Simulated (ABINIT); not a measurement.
# Fe3RhN (Pm-3m) in ABINIT: reference runs

How does Fe3RhN come out in PBE? The cell is run as given.

Program: ABINIT 10.8.3 (patched build). These are calculated values, not measurements. Logs are shortened: lines on timing, memory, paths and dates and some standing lists are left out, and cuts for length are marked. The log counts tension as positive stress, the text compression.

## Step 1: The structure

The structure is cubic, space group Pm-3m (No. 221). The conventional cell has a = 3.839 Å, b = 3.839 Å, c = 3.839 Å, α = 90.00°, β = 90.00°, γ = 90.00°. Rh (site symmetry m-3m) has 12 Fe at 2.71 Å as nearest neighbours. Fe (site symmetry 4/mmm) has 2 N at 1.92 Å as nearest neighbours. Around N (site symmetry m-3m) lie 6 Fe at 1.92 Å.

The cell comes from a database or a generator and needn't be the stable form of this composition.

## Step 2: Single point, PBE, collinear spin, ferromagnetic start

run.abi

```
# Pseudopotentials
pp_dirpath "./"
pseudos "Rh.GGA_PBE-JTH.xml, Fe.GGA_PBE-JTH.xml, N.GGA_PBE-JTH.xml"

# Structure
acell 3.8394358033 3.8394358033 3.8394358033 Angstrom
rprim
     1.0000000000     0.0000000000     0.0000000000
     0.0000000000     1.0000000000     0.0000000000
     0.0000000000     0.0000000000     1.0000000000
ntypat 3
znucl 45 26 7
natom 5
typat 1 2 2 2 3
xred
     0.0000000000     0.0000000000     0.0000000000
     0.5000000000     0.0000000000     0.5000000000
     0.5000000000     0.5000000000     0.0000000000
     0.0000000000     0.5000000000     0.5000000000
     0.5000000000     0.5000000000     0.5000000000

# Plane-wave basis
ecut 26.0
pawecutdg 48.0

# k points
kptopt 1
ngkpt 7 7 7
nshiftk 1
shiftk 0.0 0.0 0.0

# Exchange and correlation
ixc 11

# Bands and occupations
nband 45
occopt 3
tsmear 0.00183747

# Spin
nsppol 2
spinat
     0.0000000000     0.0000000000     0.6000000000
     0.0000000000     0.0000000000     3.0000000000
     0.0000000000     0.0000000000     3.0000000000
     0.0000000000     0.0000000000     3.0000000000
     0.0000000000     0.0000000000     0.0000000000

# SCF cycle
nstep 100
tolvrs 1.0e-9

# Output
iomode 3
prtwf 0
prtden 0
prteig 0
prtebands 0
enunit 2
```

Potentials or basis: JTH PAW PBE v2.0.

Launch:

```console
abinit run.abi > log 2>&1
```

run.abo:

```text
.Version 10.8.3 of ABINIT
 Symmetries : space group Pm -3 m (#221); Bravais cP (primitive cubic)
================================================================================
 Values of the parameters that define the memory need of the present run
     intxc =       0    ionmov =       0      iscf =      17    lmnmax =      18
     lnmax =       6     mgfft =      36  mpssoang =       3    mqgrid =    3001
     natom =       5  nloc_mem =       2    nspden =       2   nspinor =       1
    nsppol =       2      nsym =      48    n1xccc =       1    ntypat =       3
    occopt =       3   xclevel =       2
       mpw =        2445          nfft =       46656          nkpt =          20
 PAW method is used; the additional fine FFT grid is defined by:
   mgfftf=        48    nfftf =    110592
================================================================================
================================================================================

--------------------------------------------------------------------------------
------------- Echo of variables that govern the present computation ------------
--------------------------------------------------------------------------------
 -outvars: echo values of preprocessed input variables --------
            acell      7.2554821462E+00  7.2554821462E+00  7.2554821462E+00 Bohr
              amu      1.02905500E+02  5.58470000E+01  1.40067400E+01
             ecut      2.60000000E+01 Hartree
           enunit           2
              ixc          11
         kptrlatt        7    0    0      0    7    0      0    0    7
          kptrlen      5.07883750E+01
            natom           5
            nband          45
            ngfft          36      36      36
          ngfftdg          48      48      48
             nkpt          20
           nspden           2
           nsppol           2
            nstep         100
             nsym          48
           ntypat           3
           occopt           3
        pawecutdg      4.80000000E+01 Hartree
         pawxcdev           0
           prtden           0
        prtebands           0
           prteig           0
            prtwf           0
          spgroup         221
           spinat      0.0000000000E+00  0.0000000000E+00  6.0000000000E-01
                       0.0000000000E+00  0.0000000000E+00  3.0000000000E+00
                       0.0000000000E+00  0.0000000000E+00  3.0000000000E+00
                       0.0000000000E+00  0.0000000000E+00  3.0000000000E+00
                       0.0000000000E+00  0.0000000000E+00  0.0000000000E+00
           tolvrs      1.00000000E-09
           tsmear      1.83747000E-03 Hartree
            typat      1  2  2  2  3
           useylm           1
           xangst      0.0000000000E+00  0.0000000000E+00  0.0000000000E+00
                       1.9197179016E+00  0.0000000000E+00  1.9197179016E+00
                       1.9197179016E+00  1.9197179016E+00  0.0000000000E+00
                       0.0000000000E+00  1.9197179016E+00  1.9197179016E+00
                       1.9197179016E+00  1.9197179016E+00  1.9197179016E+00
            xcart      0.0000000000E+00  0.0000000000E+00  0.0000000000E+00
                       3.6277410731E+00  0.0000000000E+00  3.6277410731E+00
                       3.6277410731E+00  3.6277410731E+00  0.0000000000E+00
                       0.0000000000E+00  3.6277410731E+00  3.6277410731E+00
                       3.6277410731E+00  3.6277410731E+00  3.6277410731E+00
             xred      0.0000000000E+00  0.0000000000E+00  0.0000000000E+00
                       5.0000000000E-01  0.0000000000E+00  5.0000000000E-01
                       5.0000000000E-01  5.0000000000E-01  0.0000000000E+00
                       0.0000000000E+00  5.0000000000E-01  5.0000000000E-01
                       5.0000000000E-01  5.0000000000E-01  5.0000000000E-01
            znucl       45.00000   26.00000    7.00000

================================================================================

 chkinp: Checking input parameters for consistency.

[... 189 lines left out ...]
    1     -0.00000000000000    -0.00000000000000    -0.00000000000000
    2     -0.00000000000000    -0.00000000000000    -0.00000000000000
    3     -0.00000000000000    -0.00000000000000    -0.00000000000000
    4     -0.00000000000000    -0.00000000000000    -0.00000000000000
    5     -0.00000000000000    -0.00000000000000    -0.00000000000000
 frms,max,avg= 0.0000000E+00 0.0000000E+00   0.000E+00  0.000E+00  0.000E+00 e/A
 length scales=  7.255482146242  7.255482146242  7.255482146242 bohr
              =  3.839435803300  3.839435803300  3.839435803300 angstroms
 Fermi (or HOMO) energy (hartree) =   0.38999   Average Vxc (hartree)=  -0.46484
 Magnetization (Bohr magneton)=  8.70300570E+00
 Total spin up =  3.93515029E+01   Total spin down =  3.06484971E+01
 Eigenvalues (hartree) for nkpt=  20  k points, SPIN UP:
 kpt#   1, nband= 45, wtk=  0.00292, kpt=  0.0000  0.0000  0.0000 (reduced coord)
  -2.87228   -2.87120   -2.87120   -2.48915   -1.62967   -1.62967   -1.62967   -1.62083
  -1.62083   -1.62083   -1.62082   -1.62082   -1.62082   -1.31021   -1.31021   -1.31021
  -0.24623    0.14540    0.20392    0.20392    0.20776    0.20776    0.20776    0.21619
   0.21619    0.21619    0.28320    0.28320    0.28320    0.31213    0.31213    0.34216
   0.34292    0.34292    0.34292    0.36518    0.36518    0.38862    0.38862    0.38862
   0.45334    0.58120    0.58120    0.58120    0.68922
      occupation numbers for kpt#   1
   1.00000    1.00000    1.00000    1.00000    1.00000    1.00000    1.00000    1.00000
   1.00000    1.00000    1.00000    1.00000    1.00000    1.00000    1.00000    1.00000
   1.00000    1.00000    1.00000    1.00000    1.00000    1.00000    1.00000    1.00000
   1.00000    1.00000    1.00000    1.00000    1.00000    1.00000    1.00000    1.00000
   1.00000    1.00000    1.00000    1.00000    1.00000    0.67797    0.67797    0.67797
   0.00000    0.00000    0.00000    0.00000    0.00000
 prteigrs : prtvol=0 or 1, do not print more k-points.

 Eigenvalues (hartree) for nkpt=  20  k points, SPIN DOWN:
 kpt#   1, nband= 45, wtk=  0.00292, kpt=  0.0000  0.0000  0.0000 (reduced coord)
  -2.76133   -2.76012   -2.76012   -2.46080   -1.52745   -1.52745   -1.52745   -1.50999
  -1.50999   -1.50999   -1.50954   -1.50954   -1.50954   -1.28079   -1.28079   -1.28079
  -0.23875    0.16167    0.21359    0.21359    0.21359    0.24311    0.24311    0.27172
   0.27172    0.27172    0.35887    0.35887    0.35887    0.39920    0.39920    0.43518
   0.43518    0.44998    0.44998    0.44998    0.45311    0.45741    0.45741    0.45741
   0.52645    0.58570    0.58570    0.58570    0.72997
      occupation numbers for kpt#   1
   1.00000    1.00000    1.00000    1.00000    1.00000    1.00000    1.00000    1.00000
   1.00000    1.00000    1.00000    1.00000    1.00000    1.00000    1.00000    1.00000
   1.00000    1.00000    1.00000    1.00000    1.00000    1.00000    1.00000    1.00000
   1.00000    1.00000    1.00000    1.00000    1.00000    0.00659    0.00659    0.00000
   0.00000    0.00000    0.00000    0.00000    0.00000    0.00000    0.00000    0.00000
   0.00000    0.00000    0.00000    0.00000    0.00000
 prteigrs : prtvol=0 or 1, do not print more k-points.

 Fermi (or HOMO) energy (eV) =  10.61211   Average Vxc (eV)= -12.64900
 Eigenvalues (   eV  ) for nkpt=  20  k points, SPIN UP:
 kpt#   1, nband= 45, wtk=  0.00292, kpt=  0.0000  0.0000  0.0000 (reduced coord)
 -78.15864  -78.12925  -78.12925  -67.73322  -44.34571  -44.34571  -44.34571  -44.10491
 -44.10491  -44.10491  -44.10478  -44.10478  -44.10478  -35.65267  -35.65267  -35.65267
  -6.70018    3.95642    5.54899    5.54899    5.65336    5.65336    5.65336    5.88271
   5.88271    5.88271    7.70629    7.70629    7.70629    8.49340    8.49340    9.31069
   9.33144    9.33144    9.33144    9.93709    9.93709   10.57488   10.57488   10.57488
  12.33602   15.81513   15.81513   15.81513   18.75460
 prteigrs : prtvol=0 or 1, do not print more k-points.

 Eigenvalues (   eV  ) for nkpt=  20  k points, SPIN DOWN:
 kpt#   1, nband= 45, wtk=  0.00292, kpt=  0.0000  0.0000  0.0000 (reduced coord)
 -75.13949  -75.10677  -75.10677  -66.96183  -41.56411  -41.56411  -41.56411  -41.08880
 -41.08880  -41.08880  -41.07667  -41.07667  -41.07667  -34.85208  -34.85208  -34.85208
  -6.49683    4.39930    5.81206    5.81206    5.81206    6.61530    6.61530    7.39399
   7.39399    7.39399    9.76542    9.76542    9.76542   10.86289   10.86289   11.84190
  11.84190   12.24460   12.24460   12.24460   12.32971   12.44669   12.44669   12.44669
  14.32545   15.93780   15.93780   15.93780   19.86358
 prteigrs : prtvol=0 or 1, do not print more k-points.

--- !EnergyTerms
iteration_state     : {dtset: 1, }
comment             : Components of total free energy in Hartree
kinetic             :  5.75724977098404E+01
hartree             :  9.87947426688908E+01
xc                  : -1.80267481778335E+01
Ewald energy        : -3.51304062449325E+02
psp_core            :  2.16907785011731E+01
local_psp           : -2.91425474961039E+02
PAW spherical_terms : -1.20878525136158E+01
internal            : -4.94786119221909E+02
'-kT*entropy'       : -1.33712222916477E-03
total_energy        : -4.94787456344138E+02
total_energy_eV     : -1.34638525842468E+04
...

--- !EnergyTermsDC
iteration_state     : {dtset: 1, }
comment             : '"Double-counting" decomposition of free energy'
band_energy         : -4.82378344276620E+01
Ewald energy        : -3.51304062449325E+02
psp_core            :  2.16907785011731E+01
xc_dc               : -9.36573429306716E+01
PAW spherical_terms : -2.32776550625571E+01
internal            : -4.94786116369042E+02
'-kT*entropy'       : -1.33712222916477E-03
total_energy_dc     : -4.94787453491271E+02
total_energy_dc_eV  : -1.34638525066163E+04
...

--- !EnergyTermsWithPAWCore
iteration_state     : {dtset: 1, }
comment             : 'Components of total free energy, including PAW core contributions'
Total energy        : -8.65751027224463E+03
Total energy DC     : -8.65751026939176E+03
Total energy (eV)   : -2.35582855946597E+05
Total energy DC (eV): -2.35582855868966E+05
...

 Cartesian components of stress tensor (hartree/bohr^3)
  sigma(1 1)=  2.53765788E-05  sigma(3 2)=  0.00000000E+00
  sigma(2 2)=  2.53765788E-05  sigma(3 1)=  0.00000000E+00
  sigma(3 3)=  2.53765788E-05  sigma(2 1)=  0.00000000E+00

-Cartesian components of stress tensor (GPa)         [Pressure= -7.4660E-01 GPa]
- sigma(1 1)=  7.46604726E-01  sigma(3 2)=  0.00000000E+00
- sigma(2 2)=  7.46604726E-01  sigma(3 1)=  0.00000000E+00
- sigma(3 3)=  7.46604726E-01  sigma(2 1)=  0.00000000E+00

== END DATASET(S) ==============================================================
================================================================================

 -outvars: echo values of variables after computation  --------
            acell      7.2554821462E+00  7.2554821462E+00  7.2554821462E+00 Bohr
           etotal     -4.9478745349E+02
            fcart     -0.0000000000E+00 -0.0000000000E+00 -0.0000000000E+00
                      -0.0000000000E+00 -0.0000000000E+00 -0.0000000000E+00
                      -0.0000000000E+00 -0.0000000000E+00 -0.0000000000E+00
                      -0.0000000000E+00 -0.0000000000E+00 -0.0000000000E+00
                      -0.0000000000E+00 -0.0000000000E+00 -0.0000000000E+00
           strten      2.5376578840E-05  2.5376578840E-05  2.5376578840E-05
                       0.0000000000E+00  0.0000000000E+00  0.0000000000E+00
           xangst      0.0000000000E+00  0.0000000000E+00  0.0000000000E+00
                       1.9197179016E+00  0.0000000000E+00  1.9197179016E+00
                       1.9197179016E+00  1.9197179016E+00  0.0000000000E+00
                       0.0000000000E+00  1.9197179016E+00  1.9197179016E+00
                       1.9197179016E+00  1.9197179016E+00  1.9197179016E+00
             xred      0.0000000000E+00  0.0000000000E+00  0.0000000000E+00
                       5.0000000000E-01  0.0000000000E+00  5.0000000000E-01
                       5.0000000000E-01  5.0000000000E-01  0.0000000000E+00
                       0.0000000000E+00  5.0000000000E-01  5.0000000000E-01
                       5.0000000000E-01  5.0000000000E-01  5.0000000000E-01
 Calculation completed.
```

Run time: 17 min. Hardware: 1 thread of Intel Xeon at 2.50GHz (Skylake/Cascade Lake), shared host; peak memory 0.25 GiB.

Results:

```
Free energy                                           : -13463.8525 eV
Pressure                                              : -0.7 GPa
Band gap on the k mesh                                : none (metal or under the smearing width)
Net moment                                            : 8.70 μB per cell
Site moments                                          : Rh +0.94; Fe +2.60; N +0.02 μB
Valence electrons inside the program's atomic spheres : Rh 14.88; Fe 14.39; N 2.57
```

Levels at points of the mesh, in eV from the Fermi level:
Spin up:
```
           k point  band 37  band 38  band 39  band 40  band 41  band 42  band 43  band 44
(0.00, 0.00, 0.00)    -0.68    -0.04    -0.04    -0.04     1.72     5.20     5.20     5.20
```
Spin down:
| k point | band 28 | band 29 | band 30 | band 31 | band 32 | band 33 | band 34 | band 35 |
| --- | --- | --- | --- | --- | --- | --- | --- | --- |
| (0.00, 0.00, 0.00) | -0.85 | -0.85 | 0.25 | 0.25 | 1.23 | 1.23 | 1.63 | 1.63 |

Caveat: small starting moments can end in a higher magnetic state in this program; only a ferromagnetic start was run, and an antiferromagnetic order may lie lower in energy. With open d or f shells a metallic result of PBE can be an artefact of self-interaction; +U or a hybrid may open a gap.
